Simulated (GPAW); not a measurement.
Runs of GPAW 26.7.0 on HfO2. It takes space group Fm-3m (No. 225, cubic). The conventional cell has a = 5.115 Å, b = 5.115 Å, c = 5.115 Å, α = 90.00°, β = 90.00°, γ = 90.00°. Hf (site symmetry m-3m) is surrounded by 8 O at 2.21 Å. Around O (site symmetry -43m) lie 4 Hf at 2.21 Å. Measurements of this composition are mostly on another form, of space group No. 14.

| task | level | potentials or basis | U | cell | smearing | optimizer | fmax | max steps | target pressure | convergence | gap on the mesh (eV) | pressure (GPa) | relaxed volume (Å³/atom) |
| --- | --- | --- | --- | --- | --- | --- | --- | --- | --- | --- | --- | --- | --- |
| relaxation of cell and atoms | revPBE+D3(BJ) | the program's PAW data sets (release 1.2.1) made for this functional, pw | - | relaxed to 20 GPa | fermi-dirac 0.05 eV | FIRE | 0.01 eV/Å | 40 | 20 GPa | density=1e-05 forces=0.0001 | 4.11 | 20.1 | - |
| relaxation of cell and atoms | RPBE+D3(BJ) | the program's PAW data sets (release 1.2.1) made for this functional, pw | - | relaxed | fermi-dirac 0.05 eV | LBFGS | 0.05 eV/Å | 40 | - | density=1e-05 forces=0.0001 | (a) | -0.1 | (b) |
| relaxation of cell and atoms | PBEsol+D3(BJ) | PAW data sets generated in the run's folder for this functional, pw | - | relaxed | fermi-dirac 0.05 eV | LBFGS | 0.02 eV/Å | 100 | - | density=1e-05 forces=0.0001 | 3.85 | 0.0 | 10.56 |
| relaxation of cell and atoms | RPBE+D4 | the program's PAW data sets (release 1.2.1) made for this functional, pw | - | relaxed to 1 GPa | fermi-dirac 0.05 eV | FIRE | 0.05 eV/Å | 60 | 1 GPa | density=1e-05 forces=0.0001 | 3.97 | 0.3 | - |

Alike in all rows: no spin polarisation; k mesh 9 × 9 × 9; cutoff (eV) 800.

Task: Fill in the values left out.

Result: (a) 4.10; (b) 10.35.

Caveats: the real-space grid changes only in steps as the cell moves; spin-orbit coupling is left out, which moves the levels of the heavy elements; an odd mesh through Γ misses points on the zone boundary, where band edges often lie.

A k mesh can miss the band edges, and the runs leave out spin-orbit coupling on Hf.

Wall-clock times with 3 atoms in the input: RPBE+D3(BJ) cell relaxation, 68 s; PBEsol+D3(BJ) cell relaxation, 71 s; revPBE+D3(BJ) cell relaxation, 2 min; RPBE+D4 cell relaxation, 2.3 min. They ran on one thread of Intel Xeon Platinum 8488C (Sapphire Rapids). This isn't a like-for-like benchmark. The hosts were shared with other jobs.
